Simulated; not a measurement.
MnRh under changes of volume

One of the cells (14.103 Å³/atom); the others are scaled copies at fixed shape and fractional positions:

```xyz
2
Lattice="3.0440 0.0000 0.0000 0.0000 3.0440 0.0000 0.0000 0.0000 3.0440" Properties=species:S:1:pos:R:3 pbc="T T T"
Rh    1.5220    1.5220    1.5220
Mn    0.0000    0.0000    0.0000
```

* Program: an electronic-structure code
* Functional: HSE06
* Potentials or basis: built-in PAW
* Cutoff: 420 eV (not typed: the program's choice for these potentials)
* k mesh: 6 × 6 × 6
* Occupations: fermi-dirac, width 0.05 eV
* Spin: collinear spin, ferromagnetic start
* Starting moments: [0.6, 4.0] μB

```csv
volume (Å³/atom),energy over the lowest point (meV/atom),pressure (GPa)
13.257,56.98,17.1
13.539,31.24,12.2
13.821,?,?
14.103,3.62,3.9
14.385,0.00,0.4
14.667,2.13,-2.7
14.949,9.46,-5.4
```

**Question.** What does the run at 13.821 Å³/atom give?

**Answer.** Energy over the lowest point 13.79 meV/atom; pressure 7.8 GPa.

Worked out: A Birch-Murnaghan fit of order 3 (a polynomial in V^(-2/3)) to the other rows has its minimum at 14.42 Å³/atom with B0 = V·E''(V) = 166 GPa and B' = 5.0. It gives 13.77 meV/atom at 13.821 Å³/atom, against the run's 13.79, and -dE/dV = 7.8 GPa, against 7.8.

Energies are extrapolated to zero smearing.

Caveats: the magnetic or orbital state may not be the lowest; the PAW data sets come from PBE, with cores solved anew for the run's functional, which leaves a small shift of forces and pressure; the thresholds are loose for stress.

Run times: 7 timed runs behind this (HSE06 single point; inputs of 2 atoms) took 27 to 51 s of wall time each (median 35 s), on one NVIDIA H100 GPU, with 2 threads of AMD EPYC 7R13 (Zen 3). The hosts were shared with other jobs. The program was a development build.
